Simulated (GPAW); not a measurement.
# PtS (P4_2/mmc) in GPAW: G0W0 quasiparticle levels with PBE

Aim: the G0W0 quasiparticle levels of PtS with PBE.

All numbers are computed with GPAW 26.7.0; they aren't measurements. Logs are shortened: lines on timing, memory, paths and dates and some standing lists are left out, and cuts for length are marked. The log counts tension as positive stress, the text compression.

### Step 1. Starting point

It takes space group P4_2/mmc (No. 131, tetragonal). The conventional cell has a = 3.494 Å, b = 3.494 Å, c = 6.116 Å, α = 90.00°, β = 90.00°, γ = 90.00°. Pt (site symmetry mmm) is surrounded by 4 S at 2.32 Å. S (site symmetry -4m2) is surrounded by 4 Pt at 2.32 Å.

The cell comes from a database or a generator and needn't be the stable form of this composition.

### Step 2. G0W0 quasiparticle levels, PBE

run.py reads:

```python
import json
import numpy as np
from ase import Atoms
from ase.dft.bandgap import bandgap
from ase.io import write
from gpaw import GPAW, PW
from gpaw.response.g0w0 import G0W0

atoms = Atoms(['Pt', 'Pt', 'S', 'S'],
              cell=[[3.49446173, 0.0, 0.0],
                    [0.0, 3.49446173, 0.0],
                    [0.0, 0.0, 6.11629389]],
              scaled_positions=[[0.0, 0.5, 0.0],
                                [0.5, 0.0, 0.5],
                                [0.0, 0.0, 0.25],
                                [0.0, 0.0, 0.75]],
              pbc=True)

calc = GPAW(mode=PW(450),
            xc='PBE',
            kpts={'size': (4, 4, 2), 'gamma': True},
            occupations={'name': 'fermi-dirac', 'width': 0.001},
            nbands=39,
            convergence={'density': 1e-06},
            symmetry={'point_group': False},
            maxiter=150,
            txt='gpaw.txt')
atoms.calc = calc
energy = atoms.get_potential_energy()
calc.write('gs.gpw')
write('result.traj', atoms)
print(f'Energy: {energy:.6f} eV')
print('Fermi level:', round(calc.get_fermi_level(), 4), 'eV')
print(f'Gap: {bandgap(calc)[0]:.4f} eV, direct: {bandgap(calc, direct=True)[0]:.4f} eV')

calc.diagonalize_full_hamiltonian(nbands=173)
calc.write('full.gpw', mode='all')

ibz = calc.get_ibz_k_points()
gap, vbm, cbm = bandgap(calc, output=None)
gap, direct, _ = bandgap(calc, direct=True, output=None)
gamma = int(np.abs(ibz).sum(1).argmin())
kpts = sorted({gamma, vbm[1], cbm[1], direct[1]})
gw = G0W0(calc='full.gpw',
          filename='gw',
          ecut=100,
          ecut_extrapolation=True,
          relbands=(-2, 2),
          kpts=kpts,
          integrate_gamma='WS',
          ppa=True)
gw.calculate()
results = {mode: {key: np.asarray(r[key]).tolist() for key in ['f', 'eps', 'vxc', 'exx', 'sigma', 'Z', 'qp', 'sigma_eskn']}
           for mode, r in gw.all_results.items()}
json.dump({'kpts': ibz[kpts].tolist(), 'results': results}, open('gw.json', 'w'))
for mode, r in results.items():
    f, qp = np.array(r['f']), np.array(r['qp'])
    print(mode, 'quasiparticle energies (eV):')
    print(qp.round(3))
    print(mode, 'gap:', round(qp[f < 0.5].min() - qp[f > 0.5].max(), 4), 'eV')
```

Potentials or basis: GPAW PAW data sets (gpaw-data 1.2.1), pw.

Run with:

```console
OMP_NUM_THREADS=1 python run.py
```

gpaw.txt:

```text
__  _  _
 | _ |_)|_||  |
 |__||  | ||/\| - 26.7.0

Input parameters:
  mode=PW(ecut=450.00000000000006),
  convergence={'density': 1e-06},
  kpts=MonkhorstPack(size=(4, 4, 2), gamma=True),
  maxiter=150,
  nbands=39,
  occupations=Occupations(name='fermi-dirac', width=0.001),
  symmetry=Symmetry(point_group=False),
  xc=XC(name='PBE')

Diagonalizing LCAO Hamiltonian
Converting LCAO to pw mode
   .--------.
  /|        |
 * |        |
 | |        |
 S |        |
 | |        |
 | | Pt     |
 | |        |
 S .--------.
 |Pt       /
 *--------*

Atoms  # Å, Bohr magnetons
|   | symbol |        x |        y |        z |    initial magnetic moments |
|---|--------|----------|----------|----------|-----------------------------|
| 0 |     Pt | 0.000000 | 1.747231 | 0.000000 | ( 0.0000,  0.0000,  0.0000) |
| 1 |     Pt | 1.747231 | 0.000000 | 3.058147 | ( 0.0000,  0.0000,  0.0000) |
| 2 |      S | 0.000000 | 0.000000 | 1.529073 | ( 0.0000,  0.0000,  0.0000) |
| 3 |      S | 0.000000 | 0.000000 | 4.587220 | ( 0.0000,  0.0000,  0.0000) |

Unit cell  # Å
| periodic |        x |        y |        z |  lengths |    angles |
|----------|----------|----------|----------|----------|-----------|
|      yes | 3.494462 | 0.000000 | 0.000000 | 3.494462 | 90.000000 |
|      yes | 0.000000 | 3.494462 | 0.000000 | 3.494462 | 90.000000 |
|      yes | 0.000000 | 0.000000 | 6.116294 | 6.116294 | 90.000000 |

Number of symmetries: 1
Symmetry operations  # r_c * U_cc + t_c -> r_c
|   | kind |            matrix            |
|---|------|------------------------------|
| 0 |  E   |  1, 0, 0,  0, 1, 0,  0, 0, 1 |

BZ-sampling:
  Number of BZ points: 32
  Number of IBZ points: 20

  Monkhorst-Pack size: [4, 4, 2]
  Monkhorst-Pack shift: [0.125, 0.125, 0.25]

K-points  # in reciprocal-cell coordinates
|     |                                coordinates |     weight |
|-----|--------------------------------------------|------------|
|   0 | (  0.00000000,   0.00000000,   0.00000000) | 0.03125000 |
|   1 | (  0.00000000,   0.00000000,   0.50000000) | 0.03125000 |
|   2 | (  0.00000000,   0.25000000,   0.00000000) | 0.06250000 |
|   3 | (  0.00000000,   0.25000000,   0.50000000) | 0.06250000 |
|   4 | (  0.00000000,   0.50000000,   0.00000000) | 0.03125000 |
|   5 | (  0.00000000,   0.50000000,   0.50000000) | 0.03125000 |
|   6 | (  0.25000000,  -0.25000000,   0.00000000) | 0.06250000 |
|   7 | (  0.25000000,  -0.25000000,   0.50000000) | 0.06250000 |
|   8 | (  0.25000000,   0.00000000,   0.00000000) | 0.06250000 |
|   9 | (  0.25000000,   0.00000000,   0.50000000) | 0.06250000 |
| ... |                                            |            |
|  19 | (  0.50000000,   0.50000000,   0.50000000) | 0.03125000 |

Plane wave coefficients: 1648
Cutoff: 450.00000000000006 eV

Spin-components: 1 (collinear spins)
Bands:           39
Projectors:      22
Spin-degeneracy: 2
Datatype:        complex128

Parallelization:
  kpt:    1
  domain: 1
  band:   1

Density:
  Valence electrons: 44.0
  Components: 1
  Grid points: [18 18 30]
  Charge: 0.0  # |e|

Potential:
  Grid points: [18 18 30]

species:
  Pt:
    name:    Platinum
    Z:       78.0
    valence: 16
    core:    62
    charge:  0.0  # [|e|]
    compensation charges:
      type: gauss
      rc: 0.41  # [Å]
      lmax: 2
    cutoffs:
      filter: 2.26  # [Å]
      core: 2.26  # [Å]
    projectors
    | kind |    occ | energy [eV] | rcut [Å] |
    |------|--------|-------------|----------|
    |   6s |  1.000 |      -5.628 |    1.307 |
    |   5p |  6.000 |     -56.051 |    1.371 |
    |   6p |  0.000 |      -0.845 |    1.371 |
    |   5d |  9.000 |      -6.153 |    1.307 |
    |    s |        |      21.583 |    1.307 |
    |    d |        |      21.058 |    1.307 |

    Using partial waves for Pt as LCAO basis

  S:
    name:    Sulfur
    Z:       16.0
    valence: 6
    core:    10
    charge:  0.0  # [|e|]
    compensation charges:
      type: gauss
      rc: 0.24  # [Å]
      lmax: 2
    cutoffs:
      filter: 1.77  # [Å]
      core: 1.66  # [Å]
    projectors
    | kind |    occ | energy [eV] | rcut [Å] |
    |------|--------|-------------|----------|
    |   3s |  2.000 |     -17.254 |    0.974 |
    |   3p |  4.000 |      -7.008 |    0.979 |
    |    s |        |       9.957 |    0.974 |
    |    p |        |      20.203 |    0.979 |
    |    d |        |       0.000 |    0.900 |

    Using partial waves for S as LCAO basis

Reference energy: -1022465.965330  # eV

eigensolver:
  PPCG
  Converge bands: occupied
  niter=2

density mixing:
  MSR1-Mixer
  Pratt-step length: 0.05
  Maximum mixing coefficient: 0.75
  Old densities: 10
  SVD Regularization: 0.005
  Good broyden scale: 1.0
  Trust region scale: 1.0
  Backstep threshold: 4.0
  History deletion threshold: 6.0
  Fourier metric: weight=20.0, sigma=0.015

occupation numbers:
  Fermi-Dirac:
    width: 0.0010  # eV

poisson solver:
  ecut: 3600.0000000000005  # eV

xc functional:
  name: PBE with 2 nearest neighbor stencil

convergence criteria:
- Maximum integral of absolute [dens]ity change: 1e-06 electrons / valence electron
- Maximum [total energy] change in last 3 cyles: 0.0005 eV / valence electron
- Maximum integral of absolute [eigenst]ate change: 4e-08 eV^2 / valence electron
maximum number of iterations: 150

SCF iterations
|iter     | |      energy | eigst |  dens |
|---------|-|-------------|-------|-------|
|iter:   1| |  -23.272577 | +0.55 |       |
|iter:   2| |  -23.421541 | -1.14 | -1.20 |
|iter:   3| |  -24.863085 | -0.91 | -1.20 |
|iter:   4| |  -22.593202 | -1.33 | -1.12 |
|iter:   5| |  -22.572792 | -2.63 | -1.82 |
|iter:   6| |  -22.557982 | -3.59 | -2.25 |
|iter:   7| |  -22.557916c| -4.33 | -2.68 |
|iter:   8| |  -22.557788c| -5.08 | -3.04 |
|iter:   9| |  -22.557839c| -5.47 | -3.40 |
|iter:  10| |  -22.557845c| -6.58 | -4.01 |
|iter:  11| |  -22.557845c| -7.60c| -4.75 |
|iter:  12| |  -22.557845c| -8.41c| -5.47 |
|iter:  13| |  -22.557845c| -8.94c| -6.09c|

Converged in 13 steps
Energy contributions relative to reference atoms: (reference = -1022465.965330)

Energy contributions:
  Kinetic:           0.049328
  Coulomb:          -2.848659
  Zero:             -1.034701
  External:          0.000000
  Xc:              -18.723814
  Entropy:          -0.000000
  Spinorbit:         0.000000
  ----------------------------
  Free energy:     -22.557845
  Extrapolated:    -22.557845

dipole moment: (-34.323614, -34.323614, -20.940183)  # |e|*Ang

Fermi level: 7.692
Eigenvalues  # (at kpt = [0.000, 0.000, 0.000])
| band index |      eig [eV] | occ [0-2] |
|------------|---------------|-----------|
|          0 |       -45.449 |     2.000 |
|        ... |               |           |
|         14 |         4.653 |     2.000 |
|         15 |         4.653 |     2.000 |
|         16 |         5.206 |     2.000 |
|         17 |         5.206 |     2.000 |
|         18 |         5.240 |     2.000 |
|         19 |         5.487 |     2.000 |
|         20 |         5.541 |     2.000 |
|         21 |         5.924 |     2.000 |
|         22 |        10.746 |     0.000 |
|         23 |        10.746 |     0.000 |
|         24 |        11.008 |     0.000 |
|         25 |        12.615 |     0.000 |
|         26 |        14.365 |     0.000 |
|         27 |        14.478 |     0.000 |
|         28 |        14.971 |     0.000 |
|         29 |        14.971 |     0.000 |
|        ... |               |           |
|         38 |        24.518 |     0.000 |

Gap: 0.382 eV
Transition (v -> c):
  (s=0, k=18, n=21, [0.50, 0.50, 0.00]) -> (s=0, k=18, n=22, [0.50, 0.50, 0.00])
No difference between direct/indirect transitions
# Writing to gs.gpw (mode='')

Matrix size: 1648x1648
# Writing to full.gpw (mode='all')
```

It took 7.6 min on 1 thread of AMD EPYC 7R43 (Zen 3), shared host; peak memory 0.51 GiB.

What came out:

* Free energy: -22.5578 eV
* Band gap on the k mesh, mean-field level: 0.38 eV, direct
* Quasiparticle gap: 1.03 eV
* Least direct quasiparticle gap: 1.03 eV

Caveat: the k mesh is coarse (spacing up to 0.51 Å⁻¹), so the values aren't converged; the quasiparticle gap is taken among the few k points that were corrected; the long-wavelength limit can be off by several per cent where d states take part; spin-orbit coupling is left out, which moves the levels of the heavy elements. A k mesh can miss the band edges.
